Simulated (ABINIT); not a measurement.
# ZrPbO3 (Pm-3m) in ABINIT: single point with PBEsol

Aim: the single point of ZrPbO3 with PBEsol.

All numbers are computed with ABINIT 10.8.3 (patched build); they aren't measurements. Logs are shortened: lines on timing, memory, paths and dates and some standing lists are left out, and cuts for length are marked. The log counts tension as positive stress, the text compression.

### Step 1. Starting point

Symmetry: Pm-3m, No. 221, cubic system. The conventional cell has a = 4.209 Å, b = 4.209 Å, c = 4.209 Å, α = 90.00°, β = 90.00°, γ = 90.00°. Around Pb (site symmetry m-3m) lie 12 O at 2.98 Å. Zr (site symmetry m-3m) has 6 O at 2.10 Å as nearest neighbours. O (site symmetry 4/mmm) has 2 Zr at 2.10 Å as nearest neighbours.

The cell is a database's computed one.

### Step 2. Single point, PBEsol

Input file run.abi:

```
# Pseudopotentials
pp_dirpath "./"
pseudos "Pb.upf, Zr.upf, O.upf"

# Structure
acell 7.9537306469 7.9537306469 7.9537306469
rprim
     1.0000000000     0.0000000000     0.0000000000
     0.0000000000     1.0000000000     0.0000000000
     0.0000000000     0.0000000000     1.0000000000
ntypat 3
znucl 82 40 8
natom 5
typat 1 2 3 3 3
xcart
     3.9768653234     3.9768653234     3.9768653234
     0.0000000000     0.0000000000     0.0000000000
     0.0000000000     3.9768653234     0.0000000000
     0.0000000000     0.0000000000     3.9768653234
     3.9768653234     0.0000000000     0.0000000000

# Plane-wave basis
ecut 1142.878222 eV

# k points
kptopt 1
ngkpt 4 4 4
nshiftk 1
shiftk 0.0 0.0 0.0

# Exchange and correlation
ixc -116133

# Bands and occupations
nband 32
occopt 3
tsmear 0.05 eV

# SCF cycle
nstep 100
tolvrs 1.0e-10

# Output
iomode 3
prtwf 0
prtden 0
prteig 0
prtebands 0
```

Potentials or basis: PseudoDojo NC SR PBEsol v0.4 stringent.

On the command line:

```
$ abinit run.abi > log 2>&1
```

run.abo:

```text
.Version 10.8.3 of ABINIT
 Symmetries : space group Pm -3 m (#221); Bravais cP (primitive cubic)
================================================================================
 Values of the parameters that define the memory need of the present run
     intxc =       0    ionmov =       0      iscf =       7    lmnmax =       6
     lnmax =       6     mgfft =      48  mpssoang =       3    mqgrid =    3001
     natom =       5  nloc_mem =       1    nspden =       1   nspinor =       1
    nsppol =       1      nsym =      48    n1xccc =    2501    ntypat =       3
    occopt =       3   xclevel =       2
       mpw =        6559          nfft =      110592          nkpt =          10
================================================================================
================================================================================

--------------------------------------------------------------------------------
------------- Echo of variables that govern the present computation ------------
--------------------------------------------------------------------------------
 -outvars: echo values of preprocessed input variables --------
            acell      7.9537306469E+00  7.9537306469E+00  7.9537306469E+00 Bohr
              amu      2.07200000E+02  9.12240000E+01  1.59994000E+01
             ecut      4.20000000E+01 Hartree
              ixc     -116133
         kptrlatt        4    0    0      0    4    0      0    0    4
          kptrlen      3.18149226E+01
            natom           5
            nband          32
            ngfft          48      48      48
             nkpt          10
            nstep         100
             nsym          48
           ntypat           3
           occopt           3
           prtden           0
        prtebands           0
           prteig           0
            prtwf           0
          spgroup         221
           tolvrs      1.00000000E-10
           tsmear      1.83746611E-03 Hartree
            typat      1  2  3  3  3
           xangst      2.1044664985E+00  2.1044664985E+00  2.1044664985E+00
                      -2.6458635745E-11 -2.6458635745E-11 -2.6458635745E-11
                      -2.6458635745E-11  2.1044664985E+00 -2.6458635745E-11
                      -2.6458635745E-11 -2.6458635745E-11  2.1044664985E+00
                       2.1044664985E+00 -2.6458635745E-11 -2.6458635745E-11
            xcart      3.9768653234E+00  3.9768653234E+00  3.9768653234E+00
                      -4.9999575223E-11 -4.9999575223E-11 -4.9999575223E-11
                      -4.9999575223E-11  3.9768653234E+00 -4.9999575223E-11
                      -4.9999575223E-11 -4.9999575223E-11  3.9768653234E+00
                       3.9768653234E+00 -4.9999575223E-11 -4.9999575223E-11
             xred      4.9999999999E-01  4.9999999999E-01  4.9999999999E-01
                      -6.2863048100E-12 -6.2863048100E-12 -6.2863048100E-12
                      -6.2863048100E-12  4.9999999999E-01 -6.2863048100E-12
                      -6.2863048100E-12 -6.2863048100E-12  4.9999999999E-01
                       4.9999999999E-01 -6.2863048100E-12 -6.2863048100E-12
            znucl       82.00000   40.00000    8.00000

================================================================================

 chkinp: Checking input parameters for consistency.

================================================================================
== DATASET  1 ==================================================================

--- !DatasetInfo
iteration_state: {dtset: 1, }
dimensions: {natom: 5, nkpt: 10, mband: 32, nsppol: 1, nspinor: 1, nspden: 1, mpw: 6559, }
cutoff_energies: {ecut:  42.0, pawecutdg:  -1.0, }
electrons: {nelect:   5.20000000E+01, charge:   0.00000000E+00, occopt:   3.00000000E+00, tsmear:   1.83746611E-03, }
meta: {optdriver: 0, ionmov: 0, optcell: 0, iscf: 7, paral_kgb: 0, }
...

 Real(R)+Recip(G) space primitive vectors, cartesian coordinates (Bohr,Bohr^-1):
 R(1)=  7.9537306  0.0000000  0.0000000  G(1)=  0.1257272  0.0000000  0.0000000
 R(2)=  0.0000000  7.9537306  0.0000000  G(2)=  0.0000000  0.1257272  0.0000000
 R(3)=  0.0000000  0.0000000  7.9537306  G(3)=  0.0000000  0.0000000  0.1257272
 Unit cell volume ucvol=  5.0316757E+02 bohr^3
 Angles (23,13,12)=  9.00000000E+01  9.00000000E+01  9.00000000E+01 degrees

 getcut: wavevector=  0.0000  0.0000  0.0000  ngfft=  48  48  48
         ecut(hartree)=     42.000   => boxcut(ratio)=   2.06862

--- Pseudopotential description ------------------------------------------------
- pspini: atom type   1  psp file is ./Pb.upf
12 -116133 2 -1 1678                          pspcod,pspxc,lmax,lloc,mmax
     nproj     2     2     2

- pspini: atom type   2  psp file is ./Zr.upf
12 -116133 2 -1 1604                          pspcod,pspxc,lmax,lloc,mmax
     nproj     2     2     2

- pspini: atom type   3  psp file is ./O.upf
12 -116133 2 -1 936                           pspcod,pspxc,lmax,lloc,mmax
     nproj     2     2     1

   3.36643017E+03                                ecore*ucvol(ha*bohr**3)
--------------------------------------------------------------------------------

================================================================================

--- !BeginCycle
iteration_state: {dtset: 1, }
solver: {iscf: 7, nstep: 100, nline: 4, wfoptalg: 0, }
tolerances: {tolvrs: 1.00E-10, }
...

     iter   Etot(hartree)      deltaE(h)  residm     vres2
 ETOT  1  -309.17601139480    -3.092E+02 1.386E-01 2.251E+03
 ETOT  2  -308.32626241420     8.497E-01 2.788E-02 4.917E+03
 ETOT  3  -309.85526158580    -1.529E+00 4.298E-02 1.547E+02
 ETOT  4  -309.88883778371    -3.358E-02 1.298E-02 1.336E+01
 ETOT  5  -309.89101146141    -2.174E-03 2.242E-03 3.347E+00
 ETOT  6  -309.89166130085    -6.498E-04 1.489E-03 2.852E-01
 ETOT  7  -309.89172875365    -6.745E-05 6.805E-04 2.637E-03
 ETOT  8  -309.89172886585    -1.122E-07 7.851E-05 5.756E-04
 ETOT  9  -309.89172897849    -1.126E-07 4.569E-05 5.566E-06
 ETOT 10  -309.89172897904    -5.515E-10 1.483E-05 6.403E-08
 ETOT 11  -309.89172897905    -4.889E-12 8.688E-06 1.792E-10
 ETOT 12  -309.89172897905     1.421E-12 2.821E-06 3.244E-11

 At SCF step   12       vres2   =  3.24E-11 < tolvrs=  1.00E-10 =>converged.

 Cartesian components of stress tensor (hartree/bohr^3)
  sigma(1 1)=  2.59219638E-04  sigma(3 2)=  0.00000000E+00
  sigma(2 2)=  2.59219638E-04  sigma(3 1)=  0.00000000E+00
  sigma(3 3)=  2.59219638E-04  sigma(2 1)=  0.00000000E+00

--- !ResultsGS
iteration_state: {dtset: 1, }
comment   : Summary of ground state results
lattice_vectors:
- [  7.9537306,   0.0000000,   0.0000000, ]
- [  0.0000000,   7.9537306,   0.0000000, ]
- [  0.0000000,   0.0000000,   7.9537306, ]
lattice_lengths: [   7.95373,    7.95373,    7.95373, ]
lattice_angles: [ 90.000,  90.000,  90.000, ] # degrees, (23, 13, 12)
lattice_volume:   5.0316757E+02
convergence: {deltae:  1.421E-12, res2:  3.244E-11, residm:  2.821E-06, diffor: null, }
etotal    :  -3.09891729E+02
entropy   :   0.00000000E+00
fermie    :   2.80403440E-01
cartesian_stress_tensor: # hartree/bohr^3
- [  2.59219638E-04,   0.00000000E+00,   0.00000000E+00, ]
- [  0.00000000E+00,   2.59219638E-04,   0.00000000E+00, ]
- [  0.00000000E+00,   0.00000000E+00,   2.59219638E-04, ]
pressure_GPa:  -7.6265E+00
xred      :
- [  5.0000E-01,   5.0000E-01,   5.0000E-01, Pb]
- [ -6.2863E-12,  -6.2863E-12,  -6.2863E-12, Zr]
- [ -6.2863E-12,   5.0000E-01,  -6.2863E-12,  O]
- [ -6.2863E-12,  -6.2863E-12,   5.0000E-01,  O]
- [  5.0000E-01,  -6.2863E-12,  -6.2863E-12,  O]
cartesian_forces: # hartree/bohr
- [ -0.00000000E+00,  -0.00000000E+00,  -0.00000000E+00, ]
- [ -0.00000000E+00,  -0.00000000E+00,  -0.00000000E+00, ]
- [ -0.00000000E+00,  -0.00000000E+00,  -0.00000000E+00, ]
- [ -0.00000000E+00,  -0.00000000E+00,  -0.00000000E+00, ]
- [ -0.00000000E+00,  -0.00000000E+00,  -0.00000000E+00, ]
force_length_stats: {min:   0.00000000E+00, max:   0.00000000E+00, mean:   0.00000000E+00, }
...

 Integrated electronic density in atomic spheres:
 ------------------------------------------------
 Atom  Sphere_radius  Integrated_density
    1        2.00000         17.93892043
    2        2.00000          8.24078040
    3        2.00000          6.13023682
    4        2.00000          6.13023682
    5        2.00000          6.13023682
================================================================================

 ----iterations are completed or convergence reached----

 Mean square residual over all n,k,spin=   14.345E-09; max=  28.214E-07
 reduced coordinates (array xred) for    5 atoms
       0.499999999994      0.499999999994      0.499999999994
      -0.000000000006     -0.000000000006     -0.000000000006
      -0.000000000006      0.499999999994     -0.000000000006
      -0.000000000006     -0.000000000006      0.499999999994
       0.499999999994     -0.000000000006     -0.000000000006
 rms dE/dt=  0.0000E+00; max dE/dt=  0.0000E+00; dE/dt below (all hartree)
    1       0.000000000000      0.000000000000      0.000000000000
    2       0.000000000000      0.000000000000      0.000000000000
    3       0.000000000000      0.000000000000      0.000000000000
    4       0.000000000000      0.000000000000      0.000000000000
    5       0.000000000000      0.000000000000      0.000000000000

 cartesian coordinates (angstrom) at end:
    1      2.10446649854598     2.10446649854598     2.10446649854598
    2     -0.00000000002646    -0.00000000002646    -0.00000000002646
    3     -0.00000000002646     2.10446649854598    -0.00000000002646
    4     -0.00000000002646    -0.00000000002646     2.10446649854598
    5      2.10446649854598    -0.00000000002646    -0.00000000002646

 cartesian forces (hartree/bohr) at end:
    1     -0.00000000000000    -0.00000000000000    -0.00000000000000
    2     -0.00000000000000    -0.00000000000000    -0.00000000000000
    3     -0.00000000000000    -0.00000000000000    -0.00000000000000
    4     -0.00000000000000    -0.00000000000000    -0.00000000000000
    5     -0.00000000000000    -0.00000000000000    -0.00000000000000
 frms,max,avg= 0.0000000E+00 0.0000000E+00   0.000E+00  0.000E+00  0.000E+00 h/b

 cartesian forces (eV/Angstrom) at end:
    1     -0.00000000000000    -0.00000000000000    -0.00000000000000
    2     -0.00000000000000    -0.00000000000000    -0.00000000000000
    3     -0.00000000000000    -0.00000000000000    -0.00000000000000
    4     -0.00000000000000    -0.00000000000000    -0.00000000000000
    5     -0.00000000000000    -0.00000000000000    -0.00000000000000
 frms,max,avg= 0.0000000E+00 0.0000000E+00   0.000E+00  0.000E+00  0.000E+00 e/A
 length scales=  7.953730646900  7.953730646900  7.953730646900 bohr
              =  4.208932997145  4.208932997145  4.208932997145 angstroms
 Fermi (or HOMO) energy (hartree) =   0.28040   Average Vxc (hartree)=  -0.41606
 Eigenvalues (hartree) for nkpt=  10  k points:
 kpt#   1, nband= 32, wtk=  0.01563, kpt=  0.0000  0.0000  0.0000 (reduced coord)
  -4.86261   -2.71746   -2.71746   -2.71746   -1.49030   -0.68820   -0.68820   -0.68820
  -0.36929   -0.35694   -0.35694   -0.34106   -0.34106   -0.34106   -0.33296   -0.33296
   0.00545    0.14795    0.14795    0.14795    0.20380    0.20380    0.20380    0.22209
   0.22209    0.22209    0.36901    0.36901    0.36901    0.46354    0.46354    0.46354
      occupation numbers for kpt#   1
   2.00000    2.00000    2.00000    2.00000    2.00000    2.00000    2.00000    2.00000
   2.00000    2.00000    2.00000    2.00000    2.00000    2.00000    2.00000    2.00000
   2.00000    2.00000    2.00000    2.00000    2.00000    2.00000    2.00000    2.00000
   2.00000    2.00000    0.00000    0.00000    0.00000    0.00000    0.00000    0.00000
 prteigrs : prtvol=0 or 1, do not print more k-points.

--- !EnergyTerms
iteration_state     : {dtset: 1, }
comment             : Components of total free energy in Hartree
kinetic             :  1.06418967606825E+02
hartree             :  7.31851277350384E+01
xc                  : -5.59719482564853E+01
Ewald energy        : -1.97410355970959E+02
psp_core            :  6.69047529732646E+00
local_psp           : -2.53776034348633E+02
non_local_psp       :  1.09720389578454E+01
internal            : -3.09891728979042E+02
'-kT*entropy'       : -4.11717481796540E-12
total_energy        : -3.09891728979046E+02
total_energy_eV     : -8.43258353168368E+03
band_energy         : -3.55662691955338E+01
...

 Cartesian components of stress tensor (hartree/bohr^3)
  sigma(1 1)=  2.59219638E-04  sigma(3 2)=  0.00000000E+00
  sigma(2 2)=  2.59219638E-04  sigma(3 1)=  0.00000000E+00
  sigma(3 3)=  2.59219638E-04  sigma(2 1)=  0.00000000E+00

-Cartesian components of stress tensor (GPa)         [Pressure= -7.6265E+00 GPa]
- sigma(1 1)=  7.62650507E+00  sigma(3 2)=  0.00000000E+00
- sigma(2 2)=  7.62650507E+00  sigma(3 1)=  0.00000000E+00
- sigma(3 3)=  7.62650507E+00  sigma(2 1)=  0.00000000E+00

== END DATASET(S) ==============================================================
================================================================================

 -outvars: echo values of variables after computation  --------
            acell      7.9537306469E+00  7.9537306469E+00  7.9537306469E+00 Bohr
           etotal     -3.0989172898E+02
            fcart     -0.0000000000E+00 -0.0000000000E+00 -0.0000000000E+00
                      -0.0000000000E+00 -0.0000000000E+00 -0.0000000000E+00
                      -0.0000000000E+00 -0.0000000000E+00 -0.0000000000E+00
                      -0.0000000000E+00 -0.0000000000E+00 -0.0000000000E+00
                      -0.0000000000E+00 -0.0000000000E+00 -0.0000000000E+00
           strten      2.5921963847E-04  2.5921963847E-04  2.5921963847E-04
                       0.0000000000E+00  0.0000000000E+00  0.0000000000E+00
           xangst      2.1044664985E+00  2.1044664985E+00  2.1044664985E+00
                      -2.6458635745E-11 -2.6458635745E-11 -2.6458635745E-11
                      -2.6458635745E-11  2.1044664985E+00 -2.6458635745E-11
                      -2.6458635745E-11 -2.6458635745E-11  2.1044664985E+00
                       2.1044664985E+00 -2.6458635745E-11 -2.6458635745E-11
             xred      4.9999999999E-01  4.9999999999E-01  4.9999999999E-01
                      -6.2863048100E-12 -6.2863048100E-12 -6.2863048100E-12
                      -6.2863048100E-12  4.9999999999E-01 -6.2863048100E-12
                      -6.2863048100E-12 -6.2863048100E-12  4.9999999999E-01
                       4.9999999999E-01 -6.2863048100E-12 -6.2863048100E-12
 Calculation completed.
```

It took 75 s on 1 thread of Arm Neoverse V2, shared host; peak memory 0.11 GiB.

Results:

```
Free energy                                           : -8432.5835 eV
Pressure                                              : -7.6 GPa
Band gap on the k mesh                                : 2.20 eV, indirect (least direct gap 2.34 eV)
Valence electrons inside the program's atomic spheres : Pb 17.94; Zr 8.24; O 6.13
```

Levels at points of the mesh, in eV from the valence-band top:
```csv
k point,band 24,band 25,band 26,band 27,band 28,band 29
"(0.00, 0.00, 0.00)",-0.46,-0.46,-0.46,3.54,3.54,3.54
"(0.50, 0.00, 0.00)",-0.48,-0.48,-0.14,2.20,3.59,4.84
"(0.50, 0.50, 0.00)",-1.68,-0.88,0.00,4.13,4.20,4.20
"(0.50, 0.50, 0.50)",-0.02,-0.02,-0.02,5.38,5.38,5.38
```

Caveat: spin-orbit coupling is left out, which as a rule narrows the gap of such compounds by several tenths of an eV.
